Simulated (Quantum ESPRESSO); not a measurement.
Wanted: the native input for a Quantum ESPRESSO 7.5 run.

```yaml
Task: relaxation of cell and atoms
Functional: PBEsol
Potentials_or_basis: GBRV 1.5 PBEsol
Cutoff: 707 eV
Density_cutoff: 5633 eV
k_mesh: 10 × 10 × 10
Occupations: fermi-dirac, width 0.05 eV
Spin: no spin polarisation
Target_pressure: 2 GPa
Mixing_beta: 0.5
Most_SCF_iterations: 120
SCF_threshold: 8e-10 Ry
Most_ionic_steps: 40
Forc_conv_thr: 0.0004 Ry/bohr
Etot_conv_thr: 1e-05 Ry
Ion_dynamics: bfgs
Cell_dynamics: bfgs
Press_conv_thr: 0.3 kbar
```

The system is NbAl3.

```xyz
4
Lattice="-1.9170 1.9170 4.2925 1.9170 -1.9170 4.2925 1.9170 1.9170 -4.2925" Properties=species:S:1:pos:R:3 pbc="T T T"
Nb    0.0000    0.0000    0.0000
Al    1.9170    0.0000    2.1462
Al    0.0000    1.9170    2.1462
Al    0.0000    0.0000    4.2925
```

The cell comes from a database or a generator and needn't be the stable form of this composition.

These files were run (other wordings do the same):

pw.in

```
&CONTROL
  calculation = 'vc-relax'
  prefix = 'pwscf'
  outdir = './tmp'
  pseudo_dir = './pseudo'
  tprnfor = .true.
  tstress = .true.
  disk_io = 'low'
  nstep = 40
  forc_conv_thr = 0.0004
  etot_conv_thr = 1d-05
/
&SYSTEM
  ibrav = 0
  A = 5.07688655
  nat = 4
  ntyp = 2
  ecutwfc = 52
  ecutrho = 414
  nbnd = 18
  occupations = 'smearing'
  smearing = 'fd'
  degauss = 0.00367493
/
&ELECTRONS
  conv_thr = 8d-10
  electron_maxstep = 120
  mixing_beta = 0.5
/
&IONS
  ion_dynamics = 'bfgs'
/
&CELL
  cell_dynamics = 'bfgs'
  press = 20
  press_conv_thr = 0.3
/
ATOMIC_SPECIES
Nb    92.9064 nb_pbesol_v1.uspp.F.UPF
Al    26.9815 al_pbesol_v1.uspp.F.UPF
CELL_PARAMETERS alat
  -0.3775902620    0.3775902620    0.8454887285
   0.3775902620   -0.3775902620    0.8454887285
   0.3775902620    0.3775902620   -0.8454887285
ATOMIC_POSITIONS alat
Nb     0.0000000000    0.0000000000    0.0000000000
Al     0.3775902620    0.0000000000    0.4227443642
Al     0.0000000000    0.3775902620    0.4227443642
Al     0.0000000000    0.0000000000    0.8454887285
K_POINTS automatic
10 10 10 0 0 0
```

Potentials or basis: GBRV 1.5 PBEsol.

The run is started by

```sh
$ OMP_NUM_THREADS=1 mpirun -n 2 pw.x -nk 2 -in pw.in > pw.out
```

It gave:

```
Relaxed volume                                         : 15.40 Å³/atom
Relaxed cell                                           : a = 5.038 Å, b = 5.038 Å, c = 5.038 Å, α = 135.66°, β = 135.66°, γ = 64.51°
Space group after relaxing (to 0.05 Å)                 : I4/mmm (No. 139)
Energy change on relaxing (the enthalpy is what falls) : +0.8 meV/atom
Ionic steps                                            : 4
Pressure after relaxing                                : 2.0 GPa
Band gap on the k mesh                                 : none (metal or under the smearing width)
```

Run time: 4.6 min on 2 MPI ranks on Arm Neoverse V2, on a shared host, peak memory 0.46 GiB a rank.
